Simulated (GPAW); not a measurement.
# YSi2 (P6/mmm) in GPAW: convergence with k mesh

Aim: find how far k mesh must go before the results for YSi2 settle, at PBE. This setting moves, with any that are tied to it; all else stays.

All numbers are computed with GPAW 26.7.0; they aren't measurements. Logs are shortened: lines on timing, memory, paths and dates and some standing lists are left out, and cuts for length are marked. The log counts tension as positive stress, the text compression.

### 1 The crystal as given

The structure is hexagonal, space group P6/mmm (No. 191). Conventional cell: a = 3.850 Å, b = 3.850 Å, c = 4.140 Å, α = 90.00°, β = 90.00°, γ = 120.00°. Y (site symmetry 6/mmm) has 12 Si at 3.04 Å as nearest neighbours. Si (site symmetry -6m2) is surrounded by 3 Si at 2.22 Å.

### 2 With k mesh 2 × 2 × 2

The input, run.py:

```python
from ase import Atoms
from ase.dft.bandgap import bandgap
from ase.io import write
from ase.units import GPa
from gpaw import GPAW, PW

atoms = Atoms(['Y', 'Si', 'Si'],
              cell=[[3.85, 0.0, 0.0],
                    [-1.925, 3.3341978046, 0.0],
                    [0.0, 0.0, 4.14]],
              scaled_positions=[[0.0, 0.0, 0.0],
                                [0.6666666667, 0.3333333333, 0.5],
                                [0.3333333333, 0.6666666667, 0.5]],
              pbc=True)

calc = GPAW(mode=PW(600),
            xc='PBE',
            kpts={'size': (2, 2, 2), 'gamma': True},
            occupations={'name': 'fermi-dirac', 'width': 0.05},
            nbands=21,
            convergence={'density': 1e-05, 'energy': 1e-05},
            maxiter=100,
            txt='gpaw.txt')
atoms.calc = calc
energy = atoms.get_potential_energy()
forces = atoms.get_forces()
stress = atoms.get_stress()
calc.write('gs.gpw')
write('result.traj', atoms)
print(f'Energy: {energy:.6f} eV')
print('Forces (eV/A):')
print(forces.round(4))
print('Stress (GPa):', (stress / GPa).round(3))
print('Fermi level:', round(calc.get_fermi_level(), 4), 'eV')
print(f'Gap: {bandgap(calc)[0]:.4f} eV, direct: {bandgap(calc, direct=True)[0]:.4f} eV')
```

Potentials or basis: GPAW PAW data sets (gpaw-data 1.2.1), pw.

Started as:

```sh
$ OMP_NUM_THREADS=1 python run.py
```

gpaw.txt:

```text
__  _  _
 | _ |_)|_||  |
 |__||  | ||/\| - 26.7.0

Input parameters:
  mode=PW(ecut=600.0),
  convergence={'density': 1e-05, 'energy': 1e-05},
  kpts=MonkhorstPack(size=(2, 2, 2), gamma=True),
  maxiter=100,
  nbands=21,
  occupations=Occupations(name='fermi-dirac', width=0.05),
  xc=XC(name='PBE')

Diagonalizing LCAO Hamiltonian
Converting LCAO to pw mode

         Si  Si

       Y

Atoms  # Å, Bohr magnetons
|   | symbol |         x |        y |        z |    initial magnetic moments |
|---|--------|-----------|----------|----------|-----------------------------|
| 0 |      Y |  0.000000 | 0.000000 | 0.000000 | ( 0.0000,  0.0000,  0.0000) |
| 1 |     Si |  1.925000 | 1.111399 | 2.070000 | ( 0.0000,  0.0000,  0.0000) |
| 2 |     Si | -0.000000 | 2.222799 | 2.070000 | ( 0.0000,  0.0000,  0.0000) |

Unit cell  # Å
| periodic |         x |        y |        z |  lengths |     angles |
|----------|-----------|----------|----------|----------|------------|
|      yes |  3.850000 | 0.000000 | 0.000000 | 3.850000 |  90.000000 |
|      yes | -1.925000 | 3.334198 | 0.000000 | 3.850000 |  90.000000 |
|      yes |  0.000000 | 0.000000 | 4.140000 | 4.140000 | 120.000000 |

Number of symmetries: 24
Symmetry operations  # r_c * U_cc + t_c -> r_c
|    | kind |            matrix            |
|----|------|------------------------------|
|  0 |  σ   |  1, 1, 0,  0,-1, 0,  0, 0, 1 |
|  1 |  C2  |  1, 1, 0,  0,-1, 0,  0, 0,-1 |
|  2 |  C6  |  1, 1, 0, -1, 0, 0,  0, 0, 1 |
|  3 |  S6  |  1, 1, 0, -1, 0, 0,  0, 0,-1 |
|  4 |  E   |  1, 0, 0,  0, 1, 0,  0, 0, 1 |
|  5 |  σ   |  1, 0, 0,  0, 1, 0,  0, 0,-1 |
|  6 |  σ   |  1, 0, 0, -1,-1, 0,  0, 0, 1 |
|  7 |  C2  |  1, 0, 0, -1,-1, 0,  0, 0,-1 |
|  8 |  σ   |  0, 1, 0,  1, 0, 0,  0, 0, 1 |
|  9 |  C2  |  0, 1, 0,  1, 0, 0,  0, 0,-1 |
| 10 |  C3  |  0, 1, 0, -1,-1, 0,  0, 0, 1 |
| 11 |  S3  |  0, 1, 0, -1,-1, 0,  0, 0,-1 |
| 12 |  C6  |  0,-1, 0,  1, 1, 0,  0, 0, 1 |
| 13 |  S6  |  0,-1, 0,  1, 1, 0,  0, 0,-1 |
| 14 |  σ   |  0,-1, 0, -1, 0, 0,  0, 0, 1 |
| 15 |  C2  |  0,-1, 0, -1, 0, 0,  0, 0,-1 |
| 16 |  σ   | -1, 0, 0,  1, 1, 0,  0, 0, 1 |
| 17 |  C2  | -1, 0, 0,  1, 1, 0,  0, 0,-1 |
| 18 |  C2  | -1, 0, 0,  0,-1, 0,  0, 0, 1 |
| 19 |  i   | -1, 0, 0,  0,-1, 0,  0, 0,-1 |
| 20 |  C3  | -1,-1, 0,  1, 0, 0,  0, 0, 1 |
| 21 |  S3  | -1,-1, 0,  1, 0, 0,  0, 0,-1 |
| 22 |  σ   | -1,-1, 0,  0, 1, 0,  0, 0, 1 |
| 23 |  C2  | -1,-1, 0,  0, 1, 0,  0, 0,-1 |

BZ-sampling:
  Number of BZ points: 8
  Number of IBZ points: 4

  Monkhorst-Pack size: [2, 2, 2]
  Monkhorst-Pack shift: [0.25, 0.25, 0.25]

K-points  # in reciprocal-cell coordinates
|   |                                coordinates |     weight |
|---|--------------------------------------------|------------|
| 0 | (  0.00000000,   0.00000000,   0.00000000) | 0.12500000 |
| 1 | (  0.00000000,   0.00000000,   0.50000000) | 0.12500000 |
| 2 | (  0.50000000,   0.50000000,   0.00000000) | 0.37500000 |
| 3 | (  0.50000000,   0.50000000,   0.50000000) | 0.37500000 |

Plane wave coefficients: 1782
Cutoff: 600.0 eV

Spin-components: 1 (collinear spins)
Bands:           21
Projectors:      16
Spin-degeneracy: 2
Datatype:        complex128

Parallelization:
  kpt:    1
  domain: 1
  band:   1

Density:
  Valence electrons: 19.0
  Components: 1
  Grid points: [24 24 24]
  Charge: 0.0  # |e|

Potential:
  Grid points: [24 24 24]

species:
  Y:
    name:    Yttrium
    Z:       39.0
    valence: 11
    core:    28
    charge:  0.0  # [|e|]
    compensation charges:
      type: gauss
      rc: 0.40  # [Å]
      lmax: 2
    cutoffs:
      filter: 2.39  # [Å]
      core: 1.70  # [Å]
    projectors
    | kind |    occ | energy [eV] | rcut [Å] |
    |------|--------|-------------|----------|
    |   4s |  2.000 |     -47.973 |    1.328 |
    |   5s |  2.000 |      -4.101 |    1.328 |
    |   4p |  6.000 |     -27.921 |    1.318 |
    |   5p |  0.000 |      -1.441 |    1.318 |
    |   4d |  1.000 |      -2.517 |    1.286 |
    |    d |        |      24.695 |    1.286 |

    Using partial waves for Y as LCAO basis

  Si:
    name:    Silicon
    Z:       14.0
    valence: 4
    core:    10
    charge:  0.0  # [|e|]
    compensation charges:
      type: gauss
      rc: 0.33  # [Å]
      lmax: 2
    cutoffs:
      filter: 1.86  # [Å]
      core: 2.06  # [Å]
    projectors
    | kind |    occ | energy [eV] | rcut [Å] |
    |------|--------|-------------|----------|
    |   3s |  2.000 |     -10.812 |    1.058 |
    |   3p |  2.000 |      -4.081 |    1.058 |
    |    s |        |      16.399 |    1.058 |
    |    p |        |      23.130 |    1.058 |
    |    d |        |       0.000 |    1.058 |

    Using partial waves for Si as LCAO basis

Reference energy: -107864.072433  # eV

eigensolver:
  PPCG
  Converge bands: occupied
  niter=2

density mixing:
  MSR1-Mixer
  Pratt-step length: 0.05
  Maximum mixing coefficient: 0.75
  Old densities: 10
  SVD Regularization: 0.005
  Good broyden scale: 1.0
  Trust region scale: 1.0
  Backstep threshold: 4.0
  History deletion threshold: 6.0
  Fourier metric: weight=20.0, sigma=0.015

occupation numbers:
  Fermi-Dirac:
    width: 0.0500  # eV

poisson solver:
  ecut: 4800.0  # eV

xc functional:
  name: PBE with 2 nearest neighbor stencil

convergence criteria:
- Maximum integral of absolute [dens]ity change: 1e-05 electrons / valence electron
- Maximum [total energy] change in last 3 cyles: 1e-05 eV / valence electron
- Maximum integral of absolute [eigenst]ate change: 4e-08 eV^2 / valence electron
maximum number of iterations: 100

SCF iterations
|iter     | |      energy | eigst |  dens |
|---------|-|-------------|-------|-------|
|iter:   1| |  -17.136653 | +0.12 |       |
|iter:   2| |  -17.008199 | -1.93 | -1.08 |
|iter:   3| |  -16.565396 | -1.71 | -1.12 |
|iter:   4| |  -16.568376 | -3.61 | -1.76 |
|iter:   5| |  -16.570405 | -3.75 | -2.06 |
|iter:   6| |  -16.570600 | -5.66 | -3.06 |
|iter:   7| |  -16.570527 | -6.89 | -3.63 |
|iter:   8| |  -16.570536c| -8.30c| -4.05 |
|iter:   9| |  -16.570538c| -8.94c| -5.06c|

Converged in 9 steps
Energy contributions relative to reference atoms: (reference = -107864.072433)

Energy contributions:
  Kinetic:          29.950510
  Coulomb:         -22.323117
  Zero:             -0.251212
  External:          0.000000
  Xc:              -23.934477
  Entropy:          -0.024484
  Spinorbit:         0.000000
  ----------------------------
  Free energy:     -16.582780
  Extrapolated:    -16.570538

dipole moment: (-7.190276, -12.453924, -15.463763)  # |e|*Ang

Fermi level: 9.621
Eigenvalues  # (at kpt = [0.000, 0.000, 0.000])
| band index |      eig [eV] | occ [0-2] |
|------------|---------------|-----------|
|          0 |       -33.388 |     2.000 |
|          1 |       -13.390 |     2.000 |
|          2 |       -13.390 |     2.000 |
|          3 |       -13.365 |     2.000 |
|          4 |        -3.085 |     2.000 |
|          5 |         6.398 |     2.000 |
|          6 |         6.398 |     2.000 |
|          7 |         6.419 |     2.000 |
|          8 |         7.408 |     2.000 |
|          9 |         9.640 |     0.804 |
|         10 |        11.090 |     0.000 |
|         11 |        11.090 |     0.000 |
|         12 |        11.966 |     0.000 |
|         13 |        11.966 |     0.000 |
|         14 |        12.721 |     0.000 |
|         15 |        12.721 |     0.000 |
|         16 |        14.034 |     0.000 |
|        ... |               |           |
|         20 |        21.580 |     0.000 |

No gap
No difference between direct/indirect transitions

Forces  # eV/Ang
|        x |       y |       z |
|----------|---------|---------|
|  0.00000 | 0.00000 | 0.00000 |  # Y    0
| -0.00000 | 0.00000 | 0.00000 |  # Si   1
| -0.00000 | 0.00000 | 0.00000 |  # Si   2

Stress tensor  # eV/Ang^3
|         x |         y |        z |
|-----------|-----------|----------|
| -0.148099 |  0.000000 | 0.000000 |
|  0.000000 | -0.148099 | 0.000000 |
|  0.000000 |  0.000000 | 0.053713 |

# Writing to gs.gpw (mode='')
```

Run time: 5 s. Hardware: 1 thread of Arm Neoverse V1, shared host; peak memory 0.15 GiB.

Results:

* Free energy: -16.5828 eV
* Pressure: 13.0 GPa
* Band gap on the k mesh: none (metal or under the smearing width)

### 3 With k mesh 3 × 3 × 2

Edit run.py of step 2 so:

```diff
@@ -17,3 +17,3 @@
             xc='PBE',
-            kpts={'size': (2, 2, 2), 'gamma': True},
+            kpts={'size': (3, 3, 2), 'gamma': True},
             occupations={'name': 'fermi-dirac', 'width': 0.05},
```

Potentials or basis: GPAW PAW data sets (gpaw-data 1.2.1), pw.

Started as:

```sh
$ OMP_NUM_THREADS=1 python run.py
```

Run time: 5.9 s. Hardware: 1 thread of Arm Neoverse V1, shared host; peak memory 0.15 GiB.

What came out:

| Quantity | Value |
| --- | --- |
| Free energy | -16.9221 eV |
| Pressure | 13.4 GPa |
| Band gap on the k mesh | none (metal or under the smearing width) |

### 4 With k mesh 4 × 4 × 3

Edit run.py of step 3 so:

```diff
@@ -17,3 +17,3 @@
             xc='PBE',
-            kpts={'size': (3, 3, 2), 'gamma': True},
+            kpts={'size': (4, 4, 3), 'gamma': True},
             occupations={'name': 'fermi-dirac', 'width': 0.05},
```

Started as:

```sh
$ OMP_NUM_THREADS=1 python run.py
```

Run time: 7 s. Hardware: 1 thread of Arm Neoverse V1, shared host; peak memory 0.15 GiB.

What came out:

| Property | Result |
| --- | --- |
| Free energy | -16.9344 eV |
| Pressure | 11.0 GPa |
| Band gap on the k mesh | none (metal or under the smearing width) |

### 5 With k mesh 4 × 4 × 4

Edit run.py of step 4 so:

```diff
@@ -17,3 +17,3 @@
             xc='PBE',
-            kpts={'size': (4, 4, 3), 'gamma': True},
+            kpts={'size': (4, 4, 4), 'gamma': True},
             occupations={'name': 'fermi-dirac', 'width': 0.05},
```

Started as:

```sh
$ OMP_NUM_THREADS=1 python run.py
```

Run time: 9.4 s. Hardware: 1 thread of Arm Neoverse V1, shared host; peak memory 0.15 GiB.

Results (log left out):

```
Free energy            : -16.9040 eV
Pressure               : 11.6 GPa
Band gap on the k mesh : none (metal or under the smearing width)
```

### 6 With k mesh 5 × 5 × 4

Edit run.py of step 5 so:

```diff
@@ -17,3 +17,3 @@
             xc='PBE',
-            kpts={'size': (4, 4, 4), 'gamma': True},
+            kpts={'size': (5, 5, 4), 'gamma': True},
             occupations={'name': 'fermi-dirac', 'width': 0.05},
```

Potentials or basis: GPAW PAW data sets (gpaw-data 1.2.1), pw.

Started as:

```sh
$ OMP_NUM_THREADS=1 python run.py
```

It took 11 s on 1 thread of Arm Neoverse V1, shared host; peak memory 0.15 GiB.

Results (log left out):

| Quantity | Value |
| --- | --- |
| Free energy | -16.8841 eV |
| Pressure | 11.3 GPa |
| Band gap on the k mesh | none (metal or under the smearing width) |

### 7 With k mesh 6 × 6 × 5

Edit run.py of step 6 so:

```diff
@@ -17,3 +17,3 @@
             xc='PBE',
-            kpts={'size': (5, 5, 4), 'gamma': True},
+            kpts={'size': (6, 6, 5), 'gamma': True},
             occupations={'name': 'fermi-dirac', 'width': 0.05},
```

Started as:

```sh
$ OMP_NUM_THREADS=1 python run.py
```

Wall time 15 s (1 thread of Arm Neoverse V1, shared host); peak memory 0.16 GiB.

The run converged. Its results:

- Free energy: -16.8507 eV
- Pressure: 11.0 GPa
- Band gap on the k mesh: none (metal or under the smearing width)

### 8 With k mesh 7 × 7 × 6

Edit run.py of step 7 so:

```diff
@@ -17,3 +17,3 @@
             xc='PBE',
-            kpts={'size': (6, 6, 5), 'gamma': True},
+            kpts={'size': (7, 7, 6), 'gamma': True},
             occupations={'name': 'fermi-dirac', 'width': 0.05},
```

Started as:

```sh
$ OMP_NUM_THREADS=1 python run.py
```

It took 22 s on 1 thread of Arm Neoverse V1, shared host; peak memory 0.17 GiB.

The run converged. Its results:

```
Free energy            : -16.8240 eV
Pressure               : 10.7 GPa
Band gap on the k mesh : none (metal or under the smearing width)
```

### 9 With k mesh 9 × 9 × 7

Edit run.py of step 8 so:

```diff
@@ -17,3 +17,3 @@
             xc='PBE',
-            kpts={'size': (7, 7, 6), 'gamma': True},
+            kpts={'size': (9, 9, 7), 'gamma': True},
             occupations={'name': 'fermi-dirac', 'width': 0.05},
```

Potentials or basis: GPAW PAW data sets (gpaw-data 1.2.1), pw.

Started as:

```sh
$ OMP_NUM_THREADS=1 python run.py
```

Wall time 31 s (1 thread of Arm Neoverse V1, shared host); peak memory 0.19 GiB.

The run converged. Its results:

```yaml
Free_energy: -16.8107 eV
Pressure: 10.6 GPa
Band_gap_on_the_k_mesh: none (metal or under the smearing width)
```

### 10 With k mesh 11 × 11 × 9

Edit run.py of step 9 so:

```diff
@@ -17,3 +17,3 @@
             xc='PBE',
-            kpts={'size': (9, 9, 7), 'gamma': True},
+            kpts={'size': (11, 11, 9), 'gamma': True},
             occupations={'name': 'fermi-dirac', 'width': 0.05},
```

Started as:

```sh
$ OMP_NUM_THREADS=1 python run.py
```

Run time: 51 s. Hardware: 1 thread of Arm Neoverse V1, shared host; peak memory 0.22 GiB.

It converged, with:

```yaml
Free_energy: -16.8190 eV
Pressure: 11.0 GPa
Band_gap_on_the_k_mesh: none (metal or under the smearing width)
```

### 11 Summary

```
     k mesh  energy less the tightest run, at zero smearing (meV/atom)  pressure (GPa)  SCF cycles  CPU time (s)  peak memory (GiB)
  2 × 2 × 2                                                      80.42           12.95           9             5               0.15
  3 × 3 × 2                                                     -35.37           13.42           9           5.9               0.15
  4 × 4 × 3                                                     -38.34           11.03           9             7               0.15
  4 × 4 × 4                                                     -27.31           11.63           9           9.4               0.15
  5 × 5 × 4                                                     -21.93           11.30           9            11               0.15
  6 × 6 × 5                                                     -10.81           10.95           9            15               0.16
  7 × 7 × 6                                                      -1.99           10.73           9            22               0.17
  9 × 9 × 7                                                       2.48           10.63           9            31               0.19
11 × 11 × 9                                                       0.00           10.96           9            51               0.22
```

Not settled before the last step: the energy (to 1 meV/atom), the pressure (to 0.1 GPa). Meshes of other sizes hit other points, so gaps and Fermi surfaces needn't settle smoothly. The tightest run that finished is the yardstick and may itself not be fully converged.
